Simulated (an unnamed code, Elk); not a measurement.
## InHg: Kohn–Sham core eigenvalues

```
In Hg
1.0
     1.82579    1.05412    4.44260
    -1.82579    1.05412    4.44260
     0.00000   -2.10824    4.44260
In Hg
1 1
Direct
  0.50000 0.50000 0.50000
  0.00000 0.00000 0.00000
```

Atom numbers follow the list: In1, Hg2.

The cell is the one relaxed in the Materials Project (mp-20132), not relaxed further here; entries there can be hypothetical.

Method: DFT, PBE, all-electron APW+lo, Dirac cores, scalar-relativistic bands in Elk 11.2.3 with local patches.

Sampling and basis: a Γ-centred 11×11×11 k mesh, Fermi–Dirac smearing of 0.0544 eV, R·Kmax = 8 on the mean sphere radius, lmax = 10, no spin polarisation; the unnamed code's LAPW agrees with Elk's plain run of this crystal in finding no gap (where the two part, Elk's levels and gaps are left out).

Levels are Kohn–Sham eigenvalues in eV below the Fermi level. Cores are solved by the Dirac equation on point nuclei, without Breit or QED terms; the bands are scalar-relativistic. These are initial-state values: measured binding energies are usually larger (except deep s levels of the heaviest atoms), while splittings and shifts carry over better.

Hg2 (sphere radius 2.77 bohr, 78.89 e inside): 1s 83047.1, 2s 14704.5, 2p1/2 14105.4, 2p3/2 12157.3, 3s 3487.2, 3p1/2 3218.0, 3p3/2 2786.5, 3d3/2 2342.0, 3d5/2 2249.5, 4s 764.86, 4p1/2 649.52, 4p3/2 545.31, 4d3/2 357.13, 4d5/2 337.70, 4f5/2 95.55, 4f7/2 91.35, 5s 115.23

(1) List the core levels of In1.

(2) What are the spin–orbit splittings of the core shells of Hg2?

Shifts from these values (positive: deeper below the Fermi level) under changes of the run:

| change | In1 1s (eV) | In1 4s (eV) | Hg2 1s (eV) | Hg2 5s (eV) |
| --- | --- | --- | --- | --- |
| volume scaled by 1.03 | 0.00 | -0.01 | -0.06 | -0.06 |
| volume scaled by 1.06 | 0.00 | -0.02 | -0.11 | -0.12 |

Results:

(1) 1s 27733.3, 2s 4148.0, 2p1/2 3867.9, 2p3/2 3657.0, 3s 783.92, 3p1/2 670.90, 3p3/2 632.81, 3d3/2 432.99, 3d5/2 425.18, 4s 115.50.

(2) 2p 1948.1 eV, 3p 431.5 eV, 3d 92.5 eV, 4p 104.2 eV, 4d 19.4 eV, 4f 4.2 eV.

Wall-clock with 2 atoms in the input: unnamed code, 63 s, on one thread (processor not recorded). Time covers all that its run computed. The unnamed code was a development build.
